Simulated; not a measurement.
Space group R-3:H (No. 148). a = 5.934 Å, b = 5.934 Å, c = 18.409 Å, α = 90.00°, β = 90.00°, γ = 120.00°
```csv
atom,site,symmetry,x,y,z
Cr,6c,3.,0.3333,0.6667,0.3333
Cl,18f,1,0.3101,0.9769,0.2617
```

Equation of state of this CrCl3 structure (not necessarily the ground state), with shape and atoms relaxed at each volume where symmetry leaves them free. These are results of DFT PBEsol, scalar-relativistic, plane waves, PAW, not measurements.

Cutoff 420 eV; k points 6×6×6 on the computed 8-atom cell (Γ-centred); Gaussian smearing, width 0.02 eV; collinear spin.

```
V (Å³/atom) E − E(largest V) (meV/atom) P (GPa) gap on mesh (eV)
     21.989                         1.47     0.53              1.63
     22.691                         0.03     0.24              1.65
     23.392                        -0.40     0.01              1.66
     24.094                        -0.30    -0.05              1.67
     24.796                         0.00    -0.08              1.69
```

Question: Fit a third-order Birch–Murnaghan equation to E(V).

Answer: V0 = 23.53 Å³/atom, B0 = 3 GPa, B0' = 26.8. B0' is unusual or poorly fixed by this range.

Moments started parallel, and an antiferromagnetic order may lie lower. The cell holds layers, and where no dispersion correction was added their binding is poorly described.

Cost: 5 runs of about 20 core-minutes in all, on AMD EPYC 7R43 (Zen 3) (shared hosts).